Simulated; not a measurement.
## GeTe2Pb: distorted cells

These are results of DFT PBEsol, scalar-relativistic, plane waves, PAW, not measurements.

Cutoff 420 eV; k points 8×8×6 on the computed 4-atom cell (Γ-centred); Gaussian smearing, width 0.05 eV; no spin polarisation.

Reference cell:

```yaml
crystal:
  lattice:
    - [4.48161, 0.00000, 0.00000]
    - [0.00000, 4.48161, 0.00000]
    - [0.00000, 0.00000, 6.34196]
  atoms:
    - { symbol: Ge, position: [0.00000, 0.00000, 0.00000] }
    - { symbol: Te, position: [0.00000, 0.00000, 0.50000] }
    - { symbol: Te, position: [0.50000, 0.50000, 0.00000] }
    - { symbol: Pb, position: [0.50000, 0.50000, 0.50000] }
```

Each variant moves atoms of this cell by the vectors given, if any (Å), and then applies a symmetric strain (tensor components, Cartesian axes). The reference cell isn't relaxed at this level. Energies are per atom at zero smearing, counted from the lowest variant. Pressure is positive in compression.

1. no strain; moves: Ge1 (-0.340, -0.065, -0.144)
2. strain (xx yy zz yz xz xy, %) -2.02 -2.02 3.98 0.00 0.00 0.00
3. strain (xx yy zz yz xz xy, %) -0.59 -0.59 -9.59 0.00 0.00 0.00
4. strain (xx yy zz yz xz xy, %) -2.38 -0.54 -1.70 0.00 0.13 0.00
5. strain (xx yy zz yz xz xy, %) 6.87 6.87 -2.13 0.00 0.00 0.00; moves: Ge1 (0.000, 0.000, -0.003); Te2 (0.000, 0.000, 0.048); Te3 (0.000, 0.000, -0.034); Pb4 (0.000, 0.000, -0.011)
6. strain (xx yy zz yz xz xy, %) 2.58 2.58 -6.42 0.00 0.00 0.00
7. strain (xx yy zz yz xz xy, %) 5.11 5.11 2.11 0.00 0.00 0.00

| result | ΔE (meV/atom) | P (GPa) | largest force (eV/Å) | gap on mesh (eV) |
| --- | --- | --- | --- | --- |
| A | 0.0 | -1.97 | 0.23 | 0.41 |
| B | 113.0 | 4.18 | 0.00 | 0 |
| C | 139.3 | -5.90 | 0.00 | 0.41 |
| D | 81.9 | -0.97 | 0.00 | 0 |
| E | 5.8 | -0.73 | 0.00 | 0.01 |
| F | 44.4 | -2.16 | 0.00 | 0.05 |
| G | 163.5 | -5.03 | 0.15 | 0.11 |

Question: Which variant gave which result?

Answer: A is 1, B is 3, C is 7, D is 6, E is 4, F is 2, G is 5.

Spin-orbit coupling is left out, which matters for the bands of heavy elements.

Run times: 7 timed runs behind this (PBEsol single point; inputs of 4 atoms) took 10 to 52 s of wall time each (median 12 s), on one thread (processor not recorded). The program was a development build.
